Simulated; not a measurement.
# BRh (P1) in the unnamed code: convergence with wavefunction cutoff

Aim: find how far wavefunction cutoff must go before the results for BRh settle, at PBEsol. This setting moves, with any that are tied to it; all else stays.

Everything below comes from runs of the unnamed code. Logs are shortened: lines on timing, memory, paths and dates and some standing lists are left out, and cuts for length are marked.

## Step 1: The cell of the first run

The typed cell holds 4 atoms: a = 3.377 Å, b = 3.377 Å, c = 4.096 Å, α = 90.00°, β = 90.00°, γ = 120.00°.

The cell comes from a database or a generator and needn't be the stable form of this composition.

The cell isn't the ideal one: atoms moved at random, drawn with an rms of 0.05 Å.

## Step 2: With wavefunction cutoff 400 eV

input.yaml reads:

```yaml
crystal:
  lattice:
    - [3.3770702812, 0.0, 0.0]
    - [-1.6885351406, 2.9246286539, 0.0]
    - [0.0, 0.0, 4.09568486]
  atoms:
    - { symbol: Rh, position: [0.337801, 0.68583, 0.261079] }
    - { symbol: Rh, position: [0.667895, 0.332889, 0.751713] }
    - { symbol: B, position: [-0.002308, 0.006068, 0.491808] }
    - { symbol: B, position: [-0.000334, 0.00782, -0.001832] }
hamiltonian:
  xc: pbesol
  pseudopotentials: { kind: paw, source: jth, xc_functional: pbe }
kpoints:
  mp_grid: { grid: [7, 7, 5] }
scf:
  occupations: { method: methfessel_paxton, width: 0.1 }
output:
  forces: true
  stress: true
  eigenvalues: true
basis:
  ecutwfc: "400 eV"
```

Potentials or basis: JTH PAW.

Command:

```console
> dft run input.yaml --threads 2 --pin off --max-ram 5632MiB --backend cpu --events-out ev --progress --plain --runs-dir out
```

Output:

```text
Warning: basis.ecutwfc = 400 eV is below the records' recommended 2100 eV, and the density's cutoff is lower with it unless basis.ecutrho_ratio is high enough to keep the records' density cutoff: compare with a run at a higher cutoff
Warning: the checks of this Rh dataset prove no rule for summing its radial tables, as where they were carried onto another mesh than they were made on, and Gregory's rule is taken, under which a leading mesh point left out moves its sums only by what lay on the interval it spanned. That does not make them correct, and they differ from Quantum ESPRESSO's on this file; a re-export a fraction of a mesh step off can move them. hamiltonian.pseudopotentials.radial_quadrature: simpson_from_first_knot sums it by `pw.x`'s rule; on a PAW file no value gives `pw.x`'s numbers. What more to know: hamiltonian.pseudopotentials.radial_quadrature, in the input reference
Warning: the checks of this B dataset prove no rule for summing its radial tables, as where they were carried onto another mesh than they were made on, and Gregory's rule is taken, under which a leading mesh point left out moves its sums only by what lay on the interval it spanned. That does not make them correct, and they differ from Quantum ESPRESSO's on this file; a re-export a fraction of a mesh step off can move them. hamiltonian.pseudopotentials.radial_quadrature: simpson_from_first_knot sums it by `pw.x`'s rule; on a PAW file no value gives `pw.x`'s numbers. What more to know: hamiltonian.pseudopotentials.radial_quadrature, in the input reference
Warning: RAYON_NUM_THREADS=2 ignored (pool sized by the plan → 2); use --threads N
Engine: dft, aarch64-unknown-linux-gnu
Pseudopotentials: kind: paw
Pseudopotential: Rh, paw, valence charge 17, recommended cutoff 2100 eV (normal), Rh.paw
Pseudopotential: B, paw, valence charge 3, recommended cutoff 630 eV (normal), B.paw
Functional definition: PBEsol
  exchange = pbesol_x
  correlation = pbesol_c
Crystal: 4 atoms, lattice volume = 40.452 Å³
Basis set: ecut = 400 eV, 745 PW (Γ), exchange–correlation on 48×48×54 points (8 copies of the dense FFT grid, shifted against one another)
Bands: 24, of which v1, the nominal top of the filled ones, is band 20 counted from 1 (19 counted from 0)
Symmetry: 1 space group operations
Space group: P1 (ITA 1), of the structure as read, at distance tolerance 3.4e-5 Å
k-points: 123 of 245 (time reversal used)
Non-local potential: Rh, projectors of the file, l = 0: 2, l = 1: 2, l = 2: 2
Non-local potential: B, projectors of the file, l = 0: 2, l = 1: 2
PAW form: soft (Blöchl's): semilocal exchange-correlation on the pseudo side does not see the compensation charge
PAW frozen core: Rh, regenerated for the run's functional, and the local potential with it (the file was generated under x = pbe(κ = 0.804, μ = 0.2195149727645171), c = pbe(β = 0.06672455060314922))
PAW frozen core: B, regenerated for the run's functional, and the local potential with it (the file was generated under x = pbe(κ = 0.804, μ = 0.2195149727645171), c = pbe(β = 0.06672455060314922))
PAW one-centre angular grid: Rh, 590 points (default); XC on 64 Gauss nodes
PAW one-centre angular grid: B, 110 points (default); XC on 64 Gauss nodes
Initial density: superposition of atomic densities (chi_scale 0.1, normalization cell, long waves kept (reshape's long-wave potential 0.00 eV rms))
Initial wavefunctions: pseudopotential atomic-orbital guess
Functional: x = pbesol(κ = 0.804, μ = 0.12345679012345678), c = pbesol(β = 0.046)
SCF iter   1: F=—  HF=-12976.030961 eV  |F-HF|=—  |Δ(HF+E_count)|=         —  Δρ=1.60e-1  dr2=1.43e1  ethr=3.10e-3  ⟨swp⟩=7.8  Hψ=17782  notcnv=0
preconditioner: auto → Kerker (q_TF=auto, 2.723 Å⁻¹)  [metal: Δε(μ)=0.017 eV  Ē_g=7.517 eV  σ=0.100 eV  W_gap=0.14  n_scr=20 (ndim 8)  ℏωp=28.6 eV  f_vac=0.000  D(μ)=1.00/eV (n_scr^D=2)]
SCF iter   2: F=—  HF=-12973.662124 eV  |F-HF|=—  |Δ(HF+E_count)|=    2.37e0  S|Δr|=    0.00e0  Δρ=6.98e-2  dr2=2.86e0  ethr=3.10e-3  ⟨swp⟩=2.8  Hψ=6400  notcnv=0  defer=3
SCF iter   3: F=—  HF=-12973.010371 eV  |F-HF|=—  |Δ(HF+E_count)|=   6.52e-1  S|Δr|=    0.00e0  Δρ=9.79e-3  dr2=5.19e-2  ethr=3.10e-3  ⟨swp⟩=2.4  Hψ=5176  notcnv=0  defer=5
SCF iter   4: F=—  HF=-12972.995861 eV  |F-HF|=—  |Δ(HF+E_count)|=   1.45e-2  S|Δr|=    0.00e0  Δρ=1.37e-3  dr2=6.48e-4  ethr=1.30e-4  ⟨swp⟩=2.0  Hψ=4225  notcnv=0  defer=5
SCF iter   5: F=—  HF=-12972.995929 eV  |F-HF|=—  |Δ(HF+E_count)|=   6.78e-5  S|Δr|=    0.00e0  Δρ=3.11e-4  dr2=3.47e-5  ethr=1.62e-6  ⟨swp⟩=3.1  Hψ=6356  notcnv=0  defer=5
SCF iter   6: F=—  HF=-12972.995925 eV  |F-HF|=—  |Δ(HF+E_count)|=   4.09e-6  S|Δr|=    0.00e0  Δρ=9.13e-5  dr2=3.82e-6  ethr=8.68e-8  ⟨swp⟩=2.0  Hψ=4384  notcnv=0  defer=5
SCF iter   7: F=—  HF=-12972.995924 eV  |F-HF|=—  |Δ(HF+E_count)|=   5.06e-7  S|Δr|=    0.00e0  Δρ=2.88e-5  dr2=3.49e-7  ethr=9.56e-9  ⟨swp⟩=2.1  Hψ=4491  notcnv=0  defer=5
SCF iter   8: F=-12972.995924 eV  HF=-12972.995924 eV  |F-HF|=1.40e-8  |Δ(HF+E_count)|=   3.52e-8  S|Δr|=    0.00e0  Δρ=7.70e-6  dr2=2.53e-8  ethr=2.50e-10  ⟨swp⟩=7.2  Hψ=15920  notcnv=0
SCF 1 converged in 8 iterations: F = -12972.995924 eV  dr2 = 2.53e-8
SCF converged after 8 iterations
Stability not checked: this state was not tested for a lower state beside it, because cold or Methfessel-Paxton smearing, or corrected tetrahedra, fill the levels in a way that the test cannot read (fill_not_monotonic; see scf.lower_state_search)
Free energy (F): -12972.995924 eV
Harris-Foulkes:  -12972.995924 eV  (|F-HF|=1.40e-8)
Internal energy: -12972.996510 eV  (E = F + TS)
E sigma→0 (E₀):  -12972.996071 eV
Entropy (-TS):   0.000586 eV (0.146 meV/atom)
Fermi energy:    19.393448 eV
Step filling:    the computed levels leave a gap of 0.1986 eV = 2.0 smearing widths at the electron count; against every level under it full and every level over it empty, smearing changes F+E_penalty+E_count by +0.222 meV and its σ→0 estimate by +0.075 meV
--- Per-component energies (eV) ---
  E_band       = -209.707779
  E_kinetic    = 912.837576
  E_local      = -4284.338590  (includes V_loc(G=0)·N_el)
  E_nonlocal   = 1646.664675
  E_hartree    = 1255.111135
  E_xc         = -340.314280
  E_vxc        = -442.144411  (∫ρ·V_xc dr)
  E_paw        = -7258.846970  (= ΣΔE_a)
  E_vpaw       = -552.943343  (= ΣTr[D̂ρ^β])
  E_aug_tail   = 0.001217  (compensation charges beyond the density's cutoff)
  E_ewald      = -4904.691651
  E_core_change = 0.580378  (= ΣΔE_core)
  E_smearing   = 0.000586  (= −TS)
  E_closure    = -0.000000  (closes the sum)
  Σ components = -12972.995924   (vs F -12972.995924, Δ=0.00e0)
--- Forces (eV/Å), atoms counted from 1 ---
  atom   1  Rh     0.08922038    -0.58333023    -0.70773982
  atom   2  Rh    -0.26403536     0.44728842     0.43882710
  atom   3  B      0.09447793     0.12056531     0.32468878
  atom   4  B      0.08032348     0.01546968    -0.05579385
  max |Σ_I F_I| component: 1.78e-5 eV/Å
--- Stress (GPa, compression-positive) ---
       -4.484215       0.269199      -0.022125
        0.269199      -3.377826       0.357607
       -0.022125       0.357607      -3.271372
  P = ⅓ Tr σ = -3.7111 GPa (-37.111 kbar)
--- Band table (eV; the first three rows and the last of 123) ---
  k-point 0: bands = ["-59.4946", "-59.4003", "-27.5756", "-27.5479", "-27.4462", "-27.4050", "-27.3955", "-27.0389", "7.0124", "11.4133", "13.3573", "13.4333", "15.5640", "15.7940", "15.9039", "16.1274", "16.2082", "16.5185", "17.0619", "17.3676", "19.6018", "25.2229", "25.3842", "25.7790"]
  k-point 1: bands = ["-59.4909", "-59.4039", "-27.5694", "-27.5375", "-27.4529", "-27.4071", "-27.3713", "-27.0740", "7.3429", "10.8710", "13.3308", "13.3628", "14.9610", "15.1809", "15.7928", "16.1433", "16.3727", "17.2246", "17.6366", "17.9482", "20.7373", "24.8979", "24.9738", "25.1866"]
  k-point 2: bands = ["-59.4843", "-59.4106", "-27.5577", "-27.5149", "-27.4662", "-27.4281", "-27.2890", "-27.1610", "8.2677", "9.6018", "13.4495", "13.5080", "13.9906", "14.1480", "16.1426", "16.8397", "17.2553", "17.4539", "18.1627", "18.1883", "23.0301", "24.1615", "24.2013", "24.5068"]
  k-point 122: bands = ["-59.4820", "-59.4067", "-27.6243", "-27.5792", "-27.5015", "-27.4235", "-27.2762", "-27.1242", "8.9909", "11.4772", "12.8768", "13.9836", "14.3952", "14.7629", "15.0629", "15.9666", "16.9730", "17.5838", "18.2533", "18.8628", "20.3930", "20.9081", "22.3025", "24.7481"]
```

Run time: 5.5 s. Hardware: 2 threads of Arm Neoverse V1, shared host; peak memory 0.35 GiB.

Results:

```yaml
Free_energy: -12972.9959 eV
Pressure: -3.7 GPa
Largest_force: 0.921 eV/Å
Band_gap_on_the_k_mesh: none (metal or under the smearing width)
```

## Step 3: With wavefunction cutoff 500 eV

input.yaml, as its differences from that of step 2:

```diff
@@ -22,2 +22,2 @@
 basis:
-  ecutwfc: "400 eV"
+  ecutwfc: "500 eV"
```

Potentials or basis: JTH PAW.

Command:

```console
> dft run input.yaml --threads 2 --pin off --max-ram 5632MiB --backend cpu --events-out ev --progress --plain --runs-dir out
```

Wall time 7.6 s (2 threads of Arm Neoverse V1, shared host); peak memory 0.39 GiB.

Results:

| Item | Value |
| --- | --- |
| Free energy | -12973.0268 eV |
| Pressure | -3.9 GPa |
| Largest force | 0.922 eV/Å |
| Band gap on the k mesh | none (metal or under the smearing width) |

## Step 4: With wavefunction cutoff 600 eV

input.yaml, as its differences from that of step 3:

```diff
@@ -22,2 +22,2 @@
 basis:
-  ecutwfc: "500 eV"
+  ecutwfc: "600 eV"
```

Command:

```console
> dft run input.yaml --threads 2 --pin off --max-ram 5632MiB --backend cpu --events-out ev --progress --plain --runs-dir out
```

It took 10 s on 2 threads of Arm Neoverse V1, shared host; peak memory 0.43 GiB.

What came out:

```
Free energy            : -12973.0415 eV
Pressure               : -3.9 GPa
Largest force          : 0.921 eV/Å
Band gap on the k mesh : none (metal or under the smearing width)
```

## Step 5: With wavefunction cutoff 700 eV

input.yaml, as its differences from that of step 4:

```diff
@@ -22,2 +22,2 @@
 basis:
-  ecutwfc: "600 eV"
+  ecutwfc: "700 eV"
```

Command:

```console
> dft run input.yaml --threads 2 --pin off --max-ram 5632MiB --backend cpu --events-out ev --progress --plain --runs-dir out
```

Run time: 14 s. Hardware: 2 threads of Arm Neoverse V1, shared host; peak memory 0.48 GiB.

Results:

- Free energy: -12973.0540 eV
- Pressure: -4.0 GPa
- Largest force: 0.923 eV/Å
- Band gap on the k mesh: none (metal or under the smearing width)

## Step 6: With wavefunction cutoff 850 eV

input.yaml, as its differences from that of step 5:

```diff
@@ -22,2 +22,2 @@
 basis:
-  ecutwfc: "700 eV"
+  ecutwfc: "850 eV"
```

Potentials or basis: JTH PAW.

Command:

```console
> dft run input.yaml --threads 2 --pin off --max-ram 5632MiB --backend cpu --events-out ev --progress --plain --runs-dir out
```

Run time: 18 s. Hardware: 2 threads of Arm Neoverse V1, shared host; peak memory 0.55 GiB.

It converged, with:

```
Free energy            : -12973.0586 eV
Pressure               : -4.0 GPa
Largest force          : 0.922 eV/Å
Band gap on the k mesh : none (metal or under the smearing width)
```

## Step 7: With wavefunction cutoff 1000 eV

input.yaml, as its differences from that of step 6:

```diff
@@ -22,2 +22,2 @@
 basis:
-  ecutwfc: "850 eV"
+  ecutwfc: "1000 eV"
```

Command:

```console
> dft run input.yaml --threads 2 --pin off --max-ram 5632MiB --backend cpu --events-out ev --progress --plain --runs-dir out
```

Wall time 21 s (2 threads of Arm Neoverse V1, shared host); peak memory 0.55 GiB.

The run converged. Its results:

```
Free energy            : -12973.0674 eV
Pressure               : -4.0 GPa
Largest force          : 0.923 eV/Å
Band gap on the k mesh : none (metal or under the smearing width)
```

## Step 8: With wavefunction cutoff 1200 eV

input.yaml, as its differences from that of step 7:

```diff
@@ -22,2 +22,2 @@
 basis:
-  ecutwfc: "1000 eV"
+  ecutwfc: "1200 eV"
```

Command:

```console
> dft run input.yaml --threads 2 --pin off --max-ram 5632MiB --backend cpu --events-out ev --progress --plain --runs-dir out
```

Run time: 21 s. Hardware: 2 threads of Arm Neoverse V1, shared host; peak memory 0.66 GiB.

The run converged. Its results:

```yaml
Free_energy: -12973.0712 eV
Pressure: -4.0 GPa
Largest_force: 0.923 eV/Å
Band_gap_on_the_k_mesh: none (metal or under the smearing width)
```

## Step 9: With wavefunction cutoff 1400 eV

input.yaml, as its differences from that of step 8:

```diff
@@ -22,2 +22,2 @@
 basis:
-  ecutwfc: "1200 eV"
+  ecutwfc: "1400 eV"
```

Potentials or basis: JTH PAW.

Command:

```console
> dft run input.yaml --threads 2 --pin off --max-ram 5632MiB --backend cpu --events-out ev --progress --plain --runs-dir out
```

Wall time 26 s (2 threads of Arm Neoverse V1, shared host); peak memory 0.78 GiB.

Results (log left out):

* Free energy: -12973.0754 eV
* Pressure: -4.0 GPa
* Largest force: 0.923 eV/Å
* Band gap on the k mesh: none (metal or under the smearing width)

## Step 10: With wavefunction cutoff 1700 eV

input.yaml, as its differences from that of step 9:

```diff
@@ -22,2 +22,2 @@
 basis:
-  ecutwfc: "1400 eV"
+  ecutwfc: "1700 eV"
```

Command:

```console
> dft run input.yaml --threads 2 --pin off --max-ram 5632MiB --backend cpu --events-out ev --progress --plain --runs-dir out
```

It took 34 s on 2 threads of Arm Neoverse V1, shared host; peak memory 0.96 GiB.

It converged, with:

```
Free energy            : -12973.0777 eV
Pressure               : -4.0 GPa
Largest force          : 0.923 eV/Å
Band gap on the k mesh : none (metal or under the smearing width)
```

## Step 11: Summary

```
wavefunction cutoff  energy less the tightest run, at zero smearing (meV/atom)  pressure (GPa)  SCF cycles  CPU time (s)  peak memory (GiB)
             400 eV                                                      20.44           -3.71           8            11               0.35
             500 eV                                                      12.73           -3.87           8            15               0.39
             600 eV                                                       9.05           -3.93           8            20               0.43
             700 eV                                                       5.91           -3.98           8            27               0.48
             850 eV                                                       4.77           -3.98           8            35               0.55
            1000 eV                                                       2.57           -3.98           8            41               0.55
            1200 eV                                                       1.63           -3.99           8            41               0.66
            1400 eV                                                       0.58           -3.99           8            52               0.78
            1700 eV                                                       0.00           -3.99           8            68               0.96
```

Against the tightest run, the energy stays within 1 meV/atom from 1400 eV on; the pressure stays within 0.1 GPa from 600 eV on. The tightest run that finished is the yardstick and may itself not be fully converged.

Caveats: the cutoff lies under the one recommended for these potentials.
